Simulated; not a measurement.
What a change of settings does to a run on YZn

Structure from Materials Project entry mp-179 (possibly hypothetical), not relaxed further. The listed cell was then made from it by scaling, straining or moving an atom.

First run: DFT, r2SCAN, PAW with the program's default frozen-core files, scalar-relativistic.

Command: `dft run input.yaml --threads 1 --pin off --max-ram 2048MiB --backend cpu --events-out ev --progress --plain --runs-dir out` The run took about 19 s on 1 thread of a shared machine.

```yaml
crystal:
  lattice:
    - [0.0, 2.962987, 2.962987]
    - [2.962987, 0.0, 2.962987]
    - [2.962987, 2.962987, 0.0]
  atoms:
    - { symbol: "Y", position: [0.0, 0.0, 0.0] }
    - { symbol: Zn, position: [0.5194854044, 0.5194854044, 0.5194854044] }
kpoints:
  mp_grid: { grid: [11, 11, 11] }
scf:
  occupations: { method: fermi_dirac, width: 0.05 }
hamiltonian:
  xc: r2scan
  pseudopotentials: { kind: paw }
output:
  forces: true
  stress: true
  eigenvalues: true
  efg: { contact_densities: true }
```

Result: converged; pressure -0.36 GPa; largest force 0.608 eV/Å; 8 SCF iterations.

Spin polarisation is left out, and whether a magnetic state lies lower isn't shown here.

A second input differs as follows:

```diff
@@ -10,5 +10,7 @@
   mp_grid: { grid: [11, 11, 11] }
 scf:
-  occupations: { method: fermi_dirac, width: 0.05 }
+  occupations: { method: fermi_dirac, width: 0.3 }
+  n_extra_bands: 0
+  max_iter: 100
 hamiltonian:
   xc: r2scan
```

Problem. What is wrong with it, and what does the program do?

Solution. The fault is too few bands. The run refused before any iteration. The log ends:
```
Error: inconsistent input (scf.n_extra_bands, scf.occupations.method): n_bands = 12 leaves no empty band above the 12 bands per channel that the deck's 23 electrons occupy, and the occupations search for the Fermi level (a smearing at a finite width, or tetrahedra): a level found among occupied bands alone can fill a metal as an insulator; raise scf.n_extra_bands until at least 13 bands are solved (omitted, it auto-derives to 17) (see scf.n_extra_bands in the input reference)
```
